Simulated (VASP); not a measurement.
Here is a VASP 6.6.1 calculation.

Contents of INCAR:

```
SYSTEM = CaH2O2
  PREC = Accurate
  ENCUT = 550
  EDIFF = 1E-7
  ISMEAR = 0
  SIGMA = 0.1
  LREAL = .FALSE.
  LASPH = .TRUE.
  NELM = 80
  ALGO = Fast
  ISIF = 2
  LWAVE = .FALSE.
  LCHARG = .FALSE.
  GGA = PS
  NBANDS = 20
```

The input KPOINTS:

```
Automatic mesh
0
G
  9 9 6
  0 0 0
```

The input POSCAR:

```
CaH2O2
3.589
    1.000000000000      0.000000000000      0.000000000000
   -0.500000000000      0.866025403789      0.000000000000
    0.000000000000      0.000000000000      1.368347729172
Ca O H
1 2 2
Direct
    0.0000000000      0.0000000000      0.0000000000
    0.6666666667      0.3333333333      0.2341000000
    0.3333333333      0.6666666667      0.7659000000
    0.6666666667      0.3333333333      0.4285000000
    0.3333333333      0.6666666667      0.5715000000
```

Potentials or basis: VASP PAW PBE potentials, release 64 (Ca_sv_GW, O_GW, H_GW).

The run is started by

```bash
$ cat potpaw_PBE.64/Ca_sv_GW/POTCAR potpaw_PBE.64/O_GW/POTCAR potpaw_PBE.64/H_GW/POTCAR > POTCAR
$ mpirun -np 1 vasp_std > vasp.out
```

(1) Estimate the band gap on the k mesh.

(2) Predict the largest force.

Results:

(1) 4.09 eV, direct.

(2) 1.159 eV/Å.

Caveat: the PAW data sets were made with another functional, which shifts forces and pressure a little; an odd mesh through Γ misses points on the zone boundary, where band edges often lie.

Cost: the PBEsol single point behind this (5 atoms in its input) took 48 s (wall time) on one MPI rank of Intel Xeon 6975P-C (Granite Rapids). The host was shared, so the time is rough.
